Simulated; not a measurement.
# TiPd (Pm-3m): band structure with r2SCAN

Aim: the band structure of TiPd with r2SCAN.

Program: an electronic-structure code. These are calculated values, not measurements. Logs are shortened: lines on timing, memory, paths and dates and some standing lists are left out, and cuts for length are marked.

**1. The crystal as given**

Symmetry: Pm-3m, No. 221, cubic system. The conventional cell has a = 3.180 Å, b = 3.180 Å, c = 3.180 Å, α = 90.00°, β = 90.00°, γ = 90.00°. Pd (site symmetry m-3m) has 8 Ti at 2.75 Å as nearest neighbours. Ti (site symmetry m-3m) has 8 Pd at 2.75 Å as nearest neighbours.

**2. Band structure, r2SCAN, spin-orbit coupling, no magnetisation**

input.yaml reads:

```yaml
crystal:
  lattice:
    - [3.18, 0.0, 0.0]
    - [0.0, 3.18, 0.0]
    - [0.0, 0.0, 3.18]
  atoms:
    - { symbol: Pd, position: [0.0, 0.0, 0.0] }
    - { symbol: Ti, position: [0.5, 0.5, 0.5] }
hamiltonian:
  xc: r2scan
  pseudopotentials: { kind: paw_fr }
magnetization:
  noncollinear: true
  spin_orbit: true
kpoints:
  mp_grid: { grid: [6, 6, 6] }
  band_path:
    path:
      - [[0.0, 0.0, 0.0], [0.0, 0.5, 0.0], [0.5, 0.5, 0.0], [0.0, 0.0, 0.0], [0.5, 0.5, 0.5], [0.0, 0.5, 0.0]]
      - [[0.5, 0.5, 0.0], [0.5, 0.5, 0.5]]
    npoints: 14
scf:
  occupations: { method: fermi_dirac, width: 0.05 }
  n_extra_bands: 6
output:
  forces: true
  stress: true
  eigenvalues: true
  fatbands: true
  write_density: true
  write_potential: true
  elf: true
  volumetric_format: npy
```

Potentials or basis: built-in PAW.

On the command line:

```sh
$ dft run input.yaml --threads 2 --pin off --max-ram 5632MiB --backend cpu --events-out ev --progress --plain --runs-dir out
```

Output:

```text
Warning: RAYON_NUM_THREADS=2 ignored (pool sized by the plan → 2); use --threads N
scf.n_extra_bands = 6 over 30 filled bands (N_el = 30.0): the run solves 36 bands
Engine: dft, aarch64-unknown-linux-gnu
Pseudopotentials: kind: paw_fr
Pseudopotential: Pd, paw_fr, valence charge 18, recommended cutoff 500 eV (meta_gga), Pd.paw#standard-fr
Pseudopotential: Ti, paw_fr, valence charge 12, recommended cutoff 500 eV (meta_gga), Ti.paw#standard-fr
Functional definition: r2SCAN
  parameter k0 = 0.174
  parameter k1 = 0.065
  parameter a1 = 4.9479
  exchange = r2scan_x(k0 = k0, k1 = k1, a1 = a1)
  correlation = r2scan_c
non-collinear run that drives no moment, with spin-orbit: no starting moment large enough to seed its density (crystal.atoms[].spin), no starting occupations that ask for one, no magnetisation constraint and no magnetic field, so the semilocal B_xc is pinned to zero
Crystal: 2 atoms, lattice volume = 32.157 Å³
Basis set: ecut = 500 eV, 799 PW (Γ), exchange–correlation on 96×96×96 points (64 copies of the dense FFT grid, shifted against one another)
Bands: 36, of which v1, the nominal top of the filled ones, is band 30 counted from 1 (29 counted from 0)
Symmetry: 48 space group operations + 48 with time reversal
Magnetic group: BNS 221.93 (UNI 1595), of the structure as read, at distance tolerance 3.2e-5 Å
k-points: 20 of 216
Projection manifold: j_resolved (fully-relativistic pseudo-atomic orbitals)
Non-local potential: Pd, projectors of the file, l = 0: 2, l = 1: 4, l = 2: 4, l = 3: 2
Non-local potential: Ti, projectors of the file, l = 0: 3, l = 1: 4, l = 2: 6, l = 3: 2
PAW form: soft (Blöchl's): semilocal exchange-correlation on the pseudo side does not see the compensation charge
PAW frozen core: Pd, regenerated for the run's functional (the file was generated under x = pbe(κ = 0.804, μ = 0.2195149727645171), c = pbe(β = 0.06672455060314922))
PAW frozen core: Ti, regenerated for the run's functional (the file was generated under x = pbe(κ = 0.804, μ = 0.2195149727645171), c = pbe(β = 0.06672455060314922))
PAW one-centre angular grid: Pd, 590 points (default); XC on 224 Gauss nodes
PAW one-centre angular grid: Ti, 590 points (default); XC on 323 of its mesh's 2605 points in the sphere
Initial density: superposition of atomic densities (chi_scale 0.1, normalization cell, long waves kept (reshape's long-wave potential 0.00 eV rms))
Initial wavefunctions: pseudopotential atomic-orbital guess
Functional: x = r2scan, c = r2scan; τ floored in thin density (d = 2e-4 eV/Å³)
SCF iter   1: F=—  HF=-9494.242182 eV  |F-HF|=—  |Δ(HF+E_count)|=         —  Δρ=5.54e-1  dr2=1.66e2  dr2_τ=1.36e0  dr2_m=0.00e0 (ungated)  ethr=3.10e-3  |M|=0.00e0 ∫|m|=0.00e0 μB  |m|>n=0.0e0 m-floor=0.0e0 τ_xc=0.0e0  β_m=0.30  ⟨swp⟩=7.2  Hψ=1711  notcnv=0
preconditioner: auto → none  [metal: Δε(μ)=0.015 eV  Ē_g=3.355 eV  σ=0.050 eV  W_gap=0.08  n_scr=6 (ndim 8)  ℏωp=24.5 eV  f_vac=0.000  D(μ)=5.23/eV (n_scr^D=80)  sad-step TF]
SCF iter   2: F=—  HF=-9483.604713 eV  |F-HF|=—  |Δ(HF+E_count)|=    1.06e1  Δρ=1.63e-1  dr2=9.50e0  dr2_τ=1.45e0  dr2_m=0.00e0 (ungated)  ethr=3.10e-3  |M|=0.00e0 ∫|m|=0.00e0 μB  |m|>n=0.0e0 m-floor=0.0e0 τ_xc=0.0e0  β_m=0.27  ⟨swp⟩=3.8  Hψ=1022  notcnv=0
SCF iter   3: F=—  HF=-9483.246574 eV  |F-HF|=—  |Δ(HF+E_count)|=   3.58e-1  Δρ=9.26e-2  dr2=3.06e0  dr2_τ=3.94e-2  dr2_m=0.00e0 (ungated)  ethr=3.10e-3  |M|=0.00e0 ∫|m|=0.00e0 μB  |m|>n=0.0e0 m-floor=0.0e0 τ_xc=0.0e0  β_m=0.43  ⟨swp⟩=2.8  Hψ=725  notcnv=0
SCF iter   4: F=—  HF=-9483.011594 eV  |F-HF|=—  |Δ(HF+E_count)|=   2.35e-1  Δρ=1.95e-2  dr2=1.42e-1  dr2_τ=1.66e-3  dr2_m=0.00e0 (ungated)  ethr=3.10e-3  |M|=0.00e0 ∫|m|=0.00e0 μB  |m|>n=0.0e0 m-floor=0.0e0 τ_xc=0.0e0  β_m=0.71  ⟨swp⟩=3.1  Hψ=809  notcnv=0
SCF iter   5: F=—  HF=-9482.996216 eV  |F-HF|=—  |Δ(HF+E_count)|=   1.54e-2  Δρ=6.88e-3  dr2=2.03e-2  dr2_τ=2.53e-4  dr2_m=0.00e0 (ungated)  ethr=4.74e-4  |M|=0.00e0 ∫|m|=0.00e0 μB  |m|>n=0.0e0 m-floor=0.0e0 τ_xc=0.0e0  β_m=0.67  ⟨swp⟩=2.5  Hψ=637  notcnv=0
SCF iter   6: F=—  HF=-9482.993412 eV  |F-HF|=—  |Δ(HF+E_count)|=   2.80e-3  Δρ=1.15e-3  dr2=2.74e-4  dr2_τ=5.89e-6  dr2_m=0.00e0 (ungated)  ethr=6.78e-5  |M|=0.00e0 ∫|m|=0.00e0 μB  |m|>n=0.0e0 m-floor=0.0e0 τ_xc=0.0e0  β_m=0.66  ⟨swp⟩=2.3  Hψ=552  notcnv=0
SCF iter   7: F=—  HF=-9482.993465 eV  |F-HF|=—  |Δ(HF+E_count)|=   5.28e-5  Δρ=2.69e-4  dr2=1.27e-5  dr2_τ=4.09e-7  dr2_m=0.00e0 (ungated)  ethr=9.13e-7  |M|=0.00e0 ∫|m|=0.00e0 μB  |m|>n=0.0e0 m-floor=0.0e0 τ_xc=0.0e0  β_m=0.83  ⟨swp⟩=2.3  Hψ=607  notcnv=0
SCF iter   8: F=—  HF=-9482.993474 eV  |F-HF|=—  |Δ(HF+E_count)|=   9.69e-6  Δρ=8.28e-5  dr2=2.58e-6  dr2_τ=1.55e-8  dr2_m=0.00e0 (ungated)  ethr=4.24e-8  |M|=0.00e0 ∫|m|=0.00e0 μB  |m|>n=0.0e0 m-floor=0.0e0 τ_xc=0.0e0  β_m=0.87  ⟨swp⟩=2.4  Hψ=656  notcnv=0
SCF iter   9: F=—  HF=-9482.993475 eV  |F-HF|=—  |Δ(HF+E_count)|=   3.90e-7  Δρ=2.95e-5  dr2=5.36e-7  dr2_τ=2.11e-9  dr2_m=0.00e0 (ungated)  ethr=8.59e-9  |M|=0.00e0 ∫|m|=0.00e0 μB  |m|>n=0.0e0 m-floor=0.0e0 τ_xc=0.0e0  β_m=0.93  ⟨swp⟩=1.9  Hψ=496  notcnv=0
SCF iter  10: F=-9482.993475 eV  HF=-9482.993475 eV  |F-HF|=4.16e-9  |Δ(HF+E_count)|=   5.64e-8  Δρ=3.17e-6  dr2=4.72e-9  dr2_τ=1.36e-11  dr2_m=0.00e0 (ungated)  ethr=3.33e-10  |M|=0.00e0 ∫|m|=0.00e0 μB  |m|>n=0.0e0 m-floor=0.0e0 τ_xc=0.0e0  ⟨swp⟩=5.8  Hψ=2122  notcnv=0
SCF 1 converged in 10 iterations: F = -9482.993475 eV  dr2 = 4.72e-9
NSCF: frozen V_eff on 86 k-points
SCF converged after 10 iterations
Magnetization: |M| = 0.0000 μB,  M = (+0.0000, +0.0000, +0.0000) μB
Absolute magnetization: 0.0000 μB (∫|m|)
  site 0: m = (+0.0000, +0.0000, +0.0000) μB, |m| = 0.0000 μB  (R = 1.14 Å)
  site 1: m = (+0.0000, +0.0000, +0.0000) μB, |m| = 0.0000 μB  (R = 1.14 Å)
Free energy (F): -9482.993475 eV
Harris-Foulkes:  -9482.993475 eV  (|F-HF|=4.16e-9)
Internal energy: -9482.958734 eV  (E = F + TS)
E sigma→0 (E₀):  -9482.976104 eV
Entropy (-TS):   -0.034740 eV (-17.370 meV/atom)
Fermi energy:    17.022946 eV
--- Per-component energies (eV) ---
  E_band       = -362.113302
  E_kinetic    = 786.085268
  E_local      = -2748.762192  (includes V_loc(G=0)·N_el)
  E_nonlocal   = 220.994585
  E_hartree    = 1122.535438
  E_xc         = -253.756573
  E_vxc        = -367.132754  (∫ρ·V_xc dr)
  E_paw        = -4818.594325  (= ΣΔE_a)
  E_vpaw       = -525.313951  (= ΣTr[D̂ρ^β])
  E_aug_tail   = 0.000188  (compensation charges beyond the density's cutoff)
  E_vtau       = 26.944157  (kinetic-family band-sum trace: ∫τ·v_τ [+ j·A + Jᵃ·Aᵃ] dr)
  E_ewald      = -3790.755485
  E_core_change = -0.705638  (= ΣΔE_core)
  E_smearing   = -0.034740  (= −TS)
  E_closure    = 0.000000  (closes the sum)
  Σ components = -9482.993475   (vs F -9482.993475, Δ=0.00e0)
--- Forces (eV/Å), atoms counted from 1 ---
  atom   1  Pd    -0.00000000     0.00000000    -0.00000000
  atom   2  Ti     0.00000000    -0.00000000     0.00000000
  max |Σ_I F_I| component: 6.31e-30 eV/Å
--- Stress (GPa, compression-positive) ---
       -4.015569       0.000000       0.000000
        0.000000      -4.015569       0.000000
        0.000000      -0.000000      -4.015569
  P = ⅓ Tr σ = -4.0156 GPa (-40.156 kbar)
--- Band table (eV; the first three rows and the last of 20) ---
  k-point 0: bands = ["-70.6569", "-70.6569", "-43.0348", "-43.0348", "-38.5724", "-38.5724", "-34.1637", "-34.1637", "-34.1637", "-34.1637", "-18.5705", "-18.5705", "-17.9129", "-17.9129", "-17.9129", "-17.9129", "9.2139", "9.2139", "11.5169", "11.5169", "11.5169", "11.5169", "13.6408", "13.6408", "13.6408", "13.6408", "13.9038", "13.9038", "17.4672", "17.4672", "17.4672", "17.4672", "19.1361", "19.1361", "19.1361", "19.1361"]
  k-point 1: bands = ["-70.6562", "-70.6562", "-43.0320", "-43.0320", "-38.5745", "-38.5745", "-34.1715", "-34.1715", "-34.1624", "-34.1624", "-18.5830", "-18.5830", "-17.9402", "-17.9402", "-17.9111", "-17.9111", "9.7256", "9.7256", "11.6991", "11.6991", "11.7994", "11.7994", "13.5529", "13.5529", "13.6405", "13.6405", "13.9043", "13.9043", "17.1766", "17.1766", "17.5442", "17.5442", "18.5521", "18.5521", "18.6074", "18.6074"]
  k-point 2: bands = ["-70.6549", "-70.6549", "-43.0263", "-43.0263", "-38.5788", "-38.5788", "-34.1870", "-34.1870", "-34.1598", "-34.1598", "-18.6116", "-18.6116", "-17.9901", "-17.9901", "-17.9073", "-17.9073", "10.9875", "10.9875", "12.1279", "12.1279", "12.5065", "12.5065", "13.3900", "13.3900", "13.5306", "13.5306", "14.0428", "14.0428", "16.5252", "16.5252", "17.2521", "17.2521", "17.6942", "17.6942", "17.7500", "17.7500"]
  k-point 19: bands = ["-70.6490", "-70.6490", "-42.9935", "-42.9935", "-38.6030", "-38.6030", "-34.2068", "-34.2068", "-34.2068", "-34.2068", "-18.6936", "-18.6936", "-18.0456", "-18.0456", "-18.0456", "-18.0456", "12.1892", "12.1892", "12.1892", "12.1892", "12.4051", "12.4051", "14.8863", "14.8863", "14.8863", "14.8863", "15.0785", "15.0785", "15.2491", "15.2491", "15.2491", "15.2491", "19.4321", "19.4321", "19.4321", "19.4321"]
```

Wall time 21 s (2 threads of Arm Neoverse V1, shared host); peak memory 0.52 GiB.

Results:

| Item | Value |
| --- | --- |
| Free energy | -9482.9935 eV |
| Pressure | -4.0 GPa |
| Band gap on the k mesh | none (metal or under the smearing width) |

Levels at the corners of the path, in eV from the Fermi level:
```
point  band 27  band 28  band 29  band 30  band 31  band 32  band 33  band 34
    Γ    -3.12    -3.12     0.44     0.44     0.44     0.44     2.11     2.11
    X    -2.88    -2.88    -0.88    -0.88    -0.74    -0.74     0.32     0.32
    M    -0.85    -0.85     0.18     0.18     0.36     0.36     0.89     0.89
    Γ    -3.12    -3.12     0.44     0.44     0.44     0.44     2.11     2.11
    R    -1.94    -1.94    -1.77    -1.77    -1.77    -1.77     2.41     2.41
    X    -2.88    -2.88    -0.88    -0.88    -0.74    -0.74     0.32     0.32
    M    -0.85    -0.85     0.18     0.18     0.36     0.36     0.89     0.89
    R    -1.94    -1.94    -1.77    -1.77    -1.77    -1.77     2.41     2.41
```

Caveat: the PAW data sets come from PBE, with cores solved anew for the run's functional, which leaves a small shift of forces and pressure.
